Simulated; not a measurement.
**Tetragonal deformation path in Ge**

Level of theory: DFT PBEsol, scalar-relativistic, plane waves, PAW. Cutoff 420 eV, Γ-centred 26×26×26 k-points, Gaussian smearing of 0.15 eV. No spin polarisation. Energies are free energies at this smearing, counted from the undisturbed cell; pressure is positive in compression.

Zero of the scan (relaxed at this level; this form isn't the usual structure):

```xyz
2
Lattice="-2.5630 2.5630 1.3967 2.5630 -2.5630 1.3967 2.5630 2.5630 -1.3967" Properties=species:S:1:pos:R:3 pbc="T T T"
Ge    2.5630    0.0000    0.6983
Ge    0.0000    0.0000    1.3967
```

At fixed volume and fractional coordinates, lengths along (0.000, 0.000, 1.000) are scaled against those across it; ρ is that ratio over its starting value. The cell is metallic on the mesh throughout.

Problem. Over the sampled range (0.800 to 1.300), is the undisturbed cell the lowest point?

Solution. Yes, every other sampled point lies higher.

The scan:

| ρ | ΔE (meV/atom) |
| --- | --- |
| 0.800 | 226.6 |
| 0.850 | 112.1 |
| 0.920 | 27.9 |
| 0.960 | 6.8 |
| 1.000 | 0.0 |
| 1.050 | 4.0 |
| 1.100 | 18.7 |
| 1.200 | 65.6 |
| 1.300 | 122.1 |

Cost: 9 runs of about 3.4 core-minutes in all, on Intel Xeon 6975P-C (Granite Rapids) (shared hosts).